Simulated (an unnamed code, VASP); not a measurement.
## HgTe (Coloradoite): VASP and the unnamed code over several settings

```
Hg Te
1.0
     0.00000    3.21450    3.21450
     3.21450    0.00000    3.21450
     3.21450    3.21450    0.00000
Hg Te
1 1
Direct
  0.00000 0.00000 0.00000
  0.75000 0.75000 0.75000
```

Single points on this cell with VASP 6.6.1 and the unnamed code. Each row is one pair of runs. Alike in all rows: spin: off; smearing: fermi-dirac, width 0.05 eV.

```csv
level,k mesh,"VASP's potentials, cutoff","unnamed code's potentials, cutoff","gap on the k mesh at the Fermi level (eV), VASP","gap on the k mesh at the Fermi level (eV), the unnamed code","pressure (GPa), VASP","pressure (GPa), the unnamed code"
PBE+D4,7 × 7 × 7,"VASP PAW PBE potentials, release 64 (Hg, Te), 520 eV","unnamed-code PAW, 420 eV",none,none,2.5,2.4
revPBE,7 × 7 × 7,"VASP PAW PBE potentials, release 64 (Hg, Te), 520 eV","unnamed-code PAW, 420 eV",none,none,5.9,5.8
BLYP+D3(BJ),7 × 7 × 7,"VASP PAW PBE potentials, release 64 (Hg, Te), 520 eV","unnamed-code PAW, 420 eV",none,none,3.2,2.9
r2SCAN,7 × 7 × 7,"VASP PAW PBE potentials, release 64 (Hg, Te), 520 eV","unnamed-code PAW, 500 eV",none,?,3.3,?
PBE,3 × 3 × 3,"VASP PAW PBE potentials, release 64 (Hg, Te), 520 eV","unnamed-code PAW, 420 eV",none,none,6.1,6.0
LDA,7 × 7 × 7,"VASP PAW LDA potentials, release 64 (Hg, Te), 520 eV","unnamed-code PAW, 420 eV",none,none,0.4,0.2
RPBE+D4,7 × 7 × 7,"VASP PAW PBE potentials, release 64 (Hg, Te), 520 eV","unnamed-code PAW, 420 eV",none,none,2.4,2.3
```

**Question.** Fill in what the unnamed code gave in row 4.

**Answer.** gap on the k mesh at the Fermi level (eV): none; pressure (GPa): 3.2.

A gap of «none» marks a metal or a gap that the smearing closes.

Caveats: pairwise dispersion overbinds metals, which lowers pressure and volume (some rows); the k mesh is coarse (spacing up to 0.56 Å⁻¹), so the values aren't converged (some rows); the PAW data sets were made with another functional, which shifts forces and pressure a little (VASP); the PAW data sets come from PBE, with cores solved anew for the run's functional, which leaves a small shift of forces and pressure (unnamed code).

Wall times: PBE+D4 single point in the unnamed code, 1.6 s on 2 threads; BLYP+D3(BJ) single point in the unnamed code, 1.9 s on 2 threads; RPBE+D4 single point in the unnamed code, 3.7 s on 2 threads. Between them, the runs used 1 to 2 threads of various AMD EPYC, Arm Neoverse and Intel Xeon processors. Each time covers all that its run computed. The hosts were shared with other jobs. The unnamed code was a development build.
